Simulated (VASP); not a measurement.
FeBiO3:

```
CELL_PARAMETERS angstrom
2.78471 1.60776 2.29756
-2.78471 1.60776 2.29756
0.00000 -3.21551 2.29756
ATOMIC_POSITIONS crystal
Bi 0.00000 0.00000 0.00000
Fe 0.50000 0.50000 0.50000
O 0.50000 0.50000 0.00000
O 0.50000 0.00000 0.50000
O 0.00000 0.50000 0.50000
```

Measurements of this composition are mostly on another form, of space group No. 161.

- Program: VASP 6.6.1
- Task: single point
- Functional: PBE
- Potentials or basis: VASP PAW PBE potentials, release 64 (Bi_d, Fe, O)
- Cutoff: 520 eV
- k mesh: 7 × 7 × 7
- Occupations: fermi-dirac, width 0.05 eV
- Spin: collinear spin, ferromagnetic start
- Starting moments: [0.0, 3.0, 0.0, 0.0, 0.0] μB

On this cell: pressure -9.5 GPa; largest force under 0.003 eV/Å; net moment 3.28 μB per cell; site moments Bi -0.00; Fe +2.95; O +0.08 μB; band gap on the k mesh none (metal or under the smearing width).

The same run follows on a disturbed copy (atoms moved at random, drawn with an rms of 0.05 Å):

```
CELL_PARAMETERS angstrom
2.78471 1.60776 2.29756
-2.78471 1.60776 2.29756
0.00000 -3.21551 2.29756
ATOMIC_POSITIONS crystal
Bi 0.99272 0.99453 0.00540
Fe 0.50259 0.49610 0.50478
O 0.49876 0.50260 0.00393
O 0.50149 0.00047 0.50551
O 0.99255 0.49235 0.49718
```

Q: What does the disturbed cell give?

A: The energy (extrapolated to zero smearing) moves by +1.8 meV/atom; pressure -9.4 GPa; largest force 0.442 eV/Å; net moment 3.28 μB per cell; site moments Bi -0.00; Fe +2.94; O +0.08 μB; band gap on the k mesh none (metal or under the smearing width).

Forces on the atoms (eV/Å):
```
Bi  -0.034 -0.139 -0.034
Fe  -0.388 -0.059 -0.202
O    0.014  0.048  0.034
O    0.160 -0.043 -0.101
O    0.248  0.193  0.304
```

Stress tensor (GPa, compression positive):
```
 -9.01   0.04   0.08
  0.04  -9.06   0.08
  0.08   0.08 -10.03
```

Caveats: spin-orbit coupling is left out, which moves the levels of the heavy elements; a cell with one magnetic atom can't hold antiferromagnetic order, which such compounds often take; semilocal functionals often make such compounds metallic where correlation or magnetic order opens a gap, which also shifts bond lengths.

Timing: of two timed runs behind this (PBE single point; inputs of 5 atoms), the shorter needed 2 min of wall time and the longer 7.3 min, on one MPI rank of Intel Xeon Platinum 8559C (Emerald Rapids). Launch command: `mpirun -np 1 vasp_std > vasp.out`. The hosts were shared with other jobs.
